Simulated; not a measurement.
# HgS (F-43m): a series of runs

One crystal, HgS, is run at these levels: PBE+D3(BJ), PBE+D4, RPBE+D4; tasks: relaxation of cell and atoms.

All numbers are computed with an electronic-structure code; they aren't measurements. Logs are shortened: lines on timing, memory, paths and dates and some standing lists are left out, and cuts for length are marked.

## 1. The crystal as given

The structure is cubic, space group F-43m (No. 216). Conventional cell: a = 5.852 Å, b = 5.852 Å, c = 5.852 Å, α = 90.00°, β = 90.00°, γ = 90.00°. Hg (site symmetry -43m) is surrounded by 4 S at 2.53 Å. S (site symmetry -43m) is surrounded by 4 Hg at 2.53 Å.

Measurements of this composition are mostly on another form, of space group No. 152.

## 2. Relaxation of cell and atoms, PBE+D3(BJ)

Contents of input.yaml:

```yaml
crystal:
  lattice:
    - [0.0, 2.92585, 2.92585]
    - [2.92585, 0.0, 2.92585]
    - [2.92585, 2.92585, 0.0]
  atoms:
    - { symbol: Hg, position: [0.0, 0.0, 0.0] }
    - { symbol: S, position: [0.75, 0.75, 0.75] }
hamiltonian:
  xc: pbe
  pseudopotentials: { kind: paw }
  dispersion: d3bj
kpoints:
  mp_grid: { grid: [8, 8, 8] }
scf:
  occupations: { method: fermi_dirac, width: 0.05 }
output:
  forces: true
  stress: true
relax:
  f_tol: 0.01
  max_steps: 40
  cell: { stress_tol: 0.05 }
```

Potentials or basis: built-in PAW.

Command:

```bash
> dft run input.yaml --threads 2 --pin off --max-ram 5632MiB --backend cpu --events-out ev --progress --plain --runs-dir out
```

The log of the run:

```text
Warning: RAYON_NUM_THREADS=2 ignored (pool sized by the plan → 2); use --threads N
Engine: dft, x86_64-unknown-linux-gnu
Pseudopotentials: kind: paw
Pseudopotential: Hg, paw, valence charge 20, recommended cutoff 420 eV (normal), Hg.paw
Pseudopotential: S, paw, valence charge 6, recommended cutoff 420 eV (normal), S.paw
Functional definition: PBE
  parameter kappa = 0.804
  parameter beta = 0.06672455060314922
  exchange = pbe_x(kappa = kappa, mu = beta*pi^2/3)
  correlation = pbe_c(beta = beta)
Crystal: 2 atoms, lattice volume = 50.094 Å³
Basis set: ecut = 420 eV, 941 PW (Γ), exchange–correlation on 60×60×60 points (8 copies of the dense FFT grid, shifted against one another)
Bands: 17, of which v1, the nominal top of the filled ones, is band 13 counted from 1 (12 counted from 0)
Symmetry: 24 space group operations
Space group: F-43m (ITA 216), of the structure as read, at distance tolerance 3.7e-5 Å
k-points: 29 of 512 (time reversal used)
Non-local potential: Hg, projectors of the file, l = 0: 3, l = 1: 2, l = 2: 2, l = 3: 1
Non-local potential: S, projectors of the file, l = 0: 2, l = 1: 2, l = 2: 2
PAW form: soft (Blöchl's): semilocal exchange-correlation on the pseudo side does not see the compensation charge
PAW one-centre angular grid: Hg, 590 points (default); XC on 64 Gauss nodes
PAW one-centre angular grid: S, 110 points (default); XC on 64 Gauss nodes
Initial density: superposition of atomic densities (neutral atoms: chi_scale 0, normalization atom), corrected by the library's trained network
Initial wavefunctions: pseudopotential atomic-orbital guess
Functional: x = pbe(κ = 0.804, μ = 0.2195149727645171), c = pbe(β = 0.06672455060314922)
SCF iter   1: F=—  HF=-14716.406087 eV  |F-HF|=—  |Δ(HF+E_count)|=         —  Δρ=9.66e-4  dr2=5.63e-4  ethr=1.77e-3  ⟨swp⟩=5.7  Hψ=2480  notcnv=0
preconditioner: auto → none  [insulator: Δε(μ)=0.794 eV  Ē_g=11.491 eV  σ=0.050 eV  W_gap=0.76  n_scr=14 (ndim 8)  ℏωp=22.3 eV  f_vac=0.120  D(μ)=0.06/eV (n_scr^D=0)  ε∞_Penn≈4.8]
SCF iter   2: F=—  HF=-14716.406471 eV  |F-HF|=—  |Δ(HF+E_count)|=   3.84e-4  Δρ=4.59e-4  dr2=8.00e-5  ethr=2.17e-6  ⟨swp⟩=2.6  Hψ=1152  notcnv=0
SCF iter   3: F=—  HF=-14716.406501 eV  |F-HF|=—  |Δ(HF+E_count)|=   3.01e-5  Δρ=1.93e-4  dr2=1.01e-5  ethr=3.08e-7  ⟨swp⟩=2.0  Hψ=724  notcnv=0
SCF iter   4: F=—  HF=-14716.406527 eV  |F-HF|=—  |Δ(HF+E_count)|=   2.52e-5  Δρ=6.31e-5  dr2=1.06e-6  ethr=3.89e-8  ⟨swp⟩=2.0  Hψ=716  notcnv=0
iter 5 did not close the SCF: its close was put off for the readings that it lacked (scf_convergence_deferred on its scf_iter line)
SCF iter   5: F=-14716.406530 eV  HF=-14716.406530 eV  |F-HF|=9.16e-8  |Δ(HF+E_count)|=   3.37e-6  Δρ=9.82e-6  dr2=2.55e-8  ethr=4.08e-9  ⟨swp⟩=2.0  Hψ=755  notcnv=0
SCF iter   6: F=-14716.406530 eV  HF=-14716.406530 eV  |F-HF|=1.36e-9  |Δ(HF+E_count)|=   1.03e-7  Δρ=2.45e-6  dr2=3.78e-9  ethr=9.81e-11  ⟨swp⟩=2.1  Hψ=1741  notcnv=0
SCF 1 converged in 6 iterations: F = -14716.406530 eV  dr2 = 3.78e-9
[... 15 lines left out ...]
Initial wavefunctions: pseudopotential atomic-orbital guess (no wavefunctions were taken with the density)
iter 1 solved again at ethr=1.11e-7 eV; its pass at ethr=3.10e-3 eV (dr2=2.88e-5 eV) is discarded
SCF iter   1: F=—  HF=-14716.415343 eV  |F-HF|=—  |Δ(HF+E_count)|=         —  Δρ=2.33e-4  dr2=9.88e-7  ethr=1.11e-7  ⟨swp⟩=3.0  Hψ=3809  notcnv=0
preconditioner: auto → none  [insulator: Δε(μ)=0.772 eV  Ē_g=11.329 eV  σ=0.050 eV  W_gap=0.77  n_scr=14 (ndim 8)  ℏωp=21.9 eV  f_vac=0.132  D(μ)=0.07/eV (n_scr^D=0)  ε∞_Penn≈4.7]
SCF iter   2: F=—  HF=-14716.415976 eV  |F-HF|=—  |Δ(HF+E_count)|=   6.32e-4  Δρ=1.16e-4  dr2=2.27e-7  ethr=3.80e-9  ⟨swp⟩=2.0  Hψ=732  notcnv=0
SCF iter   3: F=—  HF=-14716.416183 eV  |F-HF|=—  |Δ(HF+E_count)|=   2.07e-4  Δρ=1.97e-5  dr2=7.55e-8  ethr=8.73e-10  ⟨swp⟩=2.0  Hψ=756  notcnv=0
SCF iter   4: F=—  HF=-14716.416187 eV  |F-HF|=—  |Δ(HF+E_count)|=   4.51e-6  Δρ=4.94e-6  dr2=1.62e-9  ethr=2.90e-10  ⟨swp⟩=2.0  Hψ=688  notcnv=0
SCF iter   5: F=—  HF=-14716.416188 eV  |F-HF|=—  |Δ(HF+E_count)|=   3.30e-7  Δρ=8.33e-7  dr2=2.97e-10  ethr=6.22e-12  ⟨swp⟩=2.0  Hψ=836  notcnv=0
SCF iter   6: F=—  HF=-14716.416188 eV  |F-HF|=—  |Δ(HF+E_count)|=   5.56e-9  Δρ=2.01e-7  dr2=2.78e-11  ethr=1.14e-12  ⟨swp⟩=2.0  Hψ=728  notcnv=0
SCF iter   7: F=-14716.416188 eV  HF=-14716.416188 eV  |F-HF|=2.91e-11  |Δ(HF+E_count)|=  1.53e-10  Δρ=7.47e-8  dr2=3.81e-12  ethr=1.00e-12  ⟨swp⟩=6.0  Hψ=2053  notcnv=0
SCF 3 converged in 7 iterations: F = -14716.416188 eV  dr2 = 3.81e-12
relax step   3: F+E_penalty+E_count = -14716.41618763 eV  Δ(F+E_penalty+E_count) = -3.046e-4 eV  max|allowed force component| = 2.660e-17 eV/Å  Δτ_max = 0.0000 Å  P = -0.008 GPa  Ω = 51.732 Å³  stress off target by 7.66e-3 GPa  SCF on the basis re-selected at this cell (its energy is not comparable with the rows above)  (7 SCF iters)
basis re-selected at this cell: Δ(F+E_penalty+E_count) = -3.046e-4 eV, ΔP = -0.004 GPa vs the last step (what re-selecting the basis moved, of the pressure what is left beyond the Pulay correction that the steps carried, after the strain that the cell walked since its last selection, with what the two solves' SCF thresholds leave and, on support functions, any second-order correction that the steps lacked; it is no measure of the basis error at this ecutwfc). This SCF's stress stands 7.66e-3 GPa from its target on what of the cell is left free (relax.cell.stress_tol is 5.00e-2 GPa) and its largest allowed force component is 2.66e-17 eV/Å (relax.f_tol is 1.00e-2 eV/Å): within both
SCF converged after 7 iterations
Free energy (F): -14716.416188 eV
Harris-Foulkes:  -14716.416188 eV  (|F-HF|=2.91e-11)
Internal energy: -14716.415544 eV  (E = F + TS)
E sigma→0 (E₀):  -14716.415866 eV
Entropy (-TS):   -0.000644 eV (-0.322 meV/atom)
Fermi energy:    7.870962 eV
--- Per-component energies (eV) ---
  E_band       = -503.046170
  E_kinetic    = 709.010102
  E_local      = -3475.590849  (includes V_loc(G=0)·N_el)
  E_nonlocal   = 101.636307
  E_hartree    = 1477.694651
  E_xc         = -316.685678
  E_vxc        = -348.625073  (∫ρ·V_xc dr)
  E_paw        = -10544.288419  (= ΣΔE_a)
  E_vpaw       = -444.866812  (= ΣTr[D̂ρ^β])
  E_aug_tail   = 0.000934  (compensation charges beyond the density's cutoff)
  E_ewald      = -2667.573675
  E_disp       = -0.618918  (pairwise vdW)
  E_smearing   = -0.000644  (= −TS)
  E_closure    = -0.000000  (closes the sum)
  Σ components = -14716.416188   (vs F -14716.416188, Δ=0.00e0)
--- Forces (eV/Å), atoms counted from 1 ---
  atom   1  Hg    -0.00000000    -0.00000000    -0.00000000
  atom   2  S      0.00000000    -0.00000000    -0.00000000
  max |Σ_I F_I| component: 3.93e-17 eV/Å
--- Stress (GPa, compression-positive) ---
       -0.007658      -0.000000       0.000000
       -0.000000      -0.007658       0.000000
        0.000000       0.000000      -0.007658
  P = ⅓ Tr σ = -0.0077 GPa (-0.077 kbar)
--- Relaxed structure (2 steps of the walk, 2 accepted, 1 SCFs on fresh bases) ---
  F+E_penalty+E_count = -14716.41618763 eV   max|allowed force component| = 2.660e-17 eV/Å   (the final SCF, on the basis selected at the relaxed cell)
  cell:  # Å, volume = 51.7320 Å³
    - [-8.279979553455335e-34, 2.9573983403748394, 2.9573983403748394]
    - [2.9573983403748394, 5.6049092361851485e-33, 2.9573983403748394]
    - [2.9573983403748394, 2.9573983403748394, 5.4393096451160414e-33]
  atoms:
    - { symbol: Hg, position: [5.540239713334326e-34, -6.966440035578805e-34, -7.076147752674534e-34] }
    - { symbol: S, position: [0.7500000000000001, 0.7500000000000001, 0.7500000000000001] }
```

Wall time 7.2 s (2 threads of Intel Xeon at 2.50GHz (Skylake/Cascade Lake), shared host); peak memory 0.36 GiB.

Results:

```
Free energy                            : -14716.4162 eV
Relaxed volume                         : 25.87 Å³/atom
Relaxed cell                           : a = 4.182 Å, b = 4.182 Å, c = 4.182 Å, α = 60.00°, β = 60.00°, γ = 60.00°
Space group after relaxing (to 0.05 Å) : F-43m (No. 216)
Energy gained by relaxing              : 4.8 meV/atom
Ionic steps                            : 3
Pressure after relaxing                : 0.0 GPa
```

The path:
```
step  energy change (eV)  largest force (eV/Å)  volume (Å³)
   1              0.0000                0.0000        50.09
   2             -0.0094                0.0000        51.73
   3             -0.0097                0.0000        51.73
```

Final structure:
```
CELL_PARAMETERS angstrom
0.00000 2.95740 2.95740
2.95740 0.00000 2.95740
2.95740 2.95740 0.00000
ATOMIC_POSITIONS crystal
Hg 0.00000 0.00000 0.00000
S 0.75000 0.75000 0.75000
```

Caveat: the plane-wave basis is chosen anew once the cell has moved, so the energies of steps on either side of that aren't comparable. Zero-point motion and thermal expansion aren't in these numbers.

## 3. Relaxation of cell and atoms, PBE+D4

Changes to input.yaml since step 2:

```diff
@@ -11,3 +11,3 @@
   pseudopotentials: { kind: paw }
-  dispersion: d3bj
+  dispersion: d4
 kpoints:
```

Potentials or basis: built-in PAW.

Command:

```bash
> dft run input.yaml --threads 2 --pin off --max-ram 5632MiB --backend cpu --events-out ev --progress --plain --runs-dir out
```

Wall time 7.3 s (2 threads of Intel Xeon at 2.50GHz (Skylake/Cascade Lake), shared host); peak memory 0.36 GiB.

It converged, with:

| Item | Value |
| --- | --- |
| Free energy | -14716.4398 eV |
| Relaxed volume | 25.87 Å³/atom |
| Relaxed cell | a = 4.183 Å, b = 4.183 Å, c = 4.183 Å, α = 60.00°, β = 60.00°, γ = 60.00° |
| Space group after relaxing (to 0.05 Å) | F-43m (No. 216) |
| Energy gained by relaxing | 4.9 meV/atom |
| Ionic steps | 3 |
| Pressure after relaxing | 0.0 GPa |

Step by step:
```tsv
step	energy change (eV)	largest force (eV/Å)	volume (Å³)
1	0.0000	0.0000	50.09
2	-0.0095	0.0000	51.75
3	-0.0098	0.0000	51.75
```

Final structure:
```yaml
crystal:
  lattice:
    - [0.00000, 2.95773, 2.95773]
    - [2.95773, 0.00000, 2.95773]
    - [2.95773, 2.95773, 0.00000]
  atoms:
    - { symbol: Hg, position: [0.00000, 0.00000, 0.00000] }
    - { symbol: S, position: [0.75000, 0.75000, 0.75000] }
```

Caveat: the plane-wave basis is chosen anew once the cell has moved, so the energies of steps on either side of that aren't comparable.

## 4. Relaxation of cell and atoms, RPBE+D4

Changes to input.yaml since step 3:

```diff
@@ -9,3 +9,3 @@
 hamiltonian:
-  xc: pbe
+  xc: rpbe
   pseudopotentials: { kind: paw }
```

Command:

```bash
> dft run input.yaml --threads 2 --pin off --max-ram 5632MiB --backend cpu --events-out ev --progress --plain --runs-dir out
```

Run time: 11 s. Hardware: 2 threads of Intel Xeon at 2.50GHz (Skylake/Cascade Lake), shared host; peak memory 0.36 GiB.

It converged, with:

| Item | Value |
| --- | --- |
| Free energy | -14735.0734 eV |
| Relaxed volume | 25.88 Å³/atom |
| Relaxed cell | a = 4.183 Å, b = 4.183 Å, c = 4.183 Å, α = 60.00°, β = 60.00°, γ = 60.00° |
| Space group after relaxing (to 0.05 Å) | F-43m (No. 216) |
| Energy gained by relaxing | 4.9 meV/atom |
| Ionic steps | 4 |
| Pressure after relaxing | 0.0 GPa |

Step by step:
| step | energy change (eV) | largest force (eV/Å) | volume (Å³) |
| --- | --- | --- | --- |
| 1 | 0.0000 | 0.0000 | 50.09 |
| 2 | -0.0094 | 0.0000 | 51.71 |
| 3 | -0.0094 | 0.0000 | 51.77 |
| 4 | -0.0097 | 0.0000 | 51.77 |

Final structure:
```yaml
crystal:
  lattice:
    - [0.00000, 2.95804, 2.95804]
    - [2.95804, 0.00000, 2.95804]
    - [2.95804, 2.95804, 0.00000]
  atoms:
    - { symbol: Hg, position: [0.00000, 0.00000, 0.00000] }
    - { symbol: S, position: [0.75000, 0.75000, 0.75000] }
```

Caveat: the plane-wave basis is chosen anew once the cell has moved, so the energies of steps on either side of that aren't comparable; the PAW data sets come from PBE, with cores solved anew for the run's functional, which leaves a small shift of forces and pressure. Zero-point motion and thermal expansion aren't in these numbers.

## 5. The runs side by side

```csv
level,pressure (GPa),relaxed volume (Å³/atom)
PBE+D3(BJ),0.0,25.87
PBE+D4,0.0,25.87
RPBE+D4,0.0,25.88
```

Alike in all rows: task relaxation of cell and atoms; potentials or basis built-in PAW; no spin polarisation; cell relaxed; k mesh 8 × 8 × 8; cutoff (eV) 420; smearing fermi-dirac 0.05 eV.

Caveats: the plane-wave basis is chosen anew once the cell has moved, so the energies of steps on either side of that aren't comparable; the PAW data sets come from PBE, with cores solved anew for the run's functional, which leaves a small shift of forces and pressure (some runs).

Absolute energies hang on the potentials; compare differences alone.
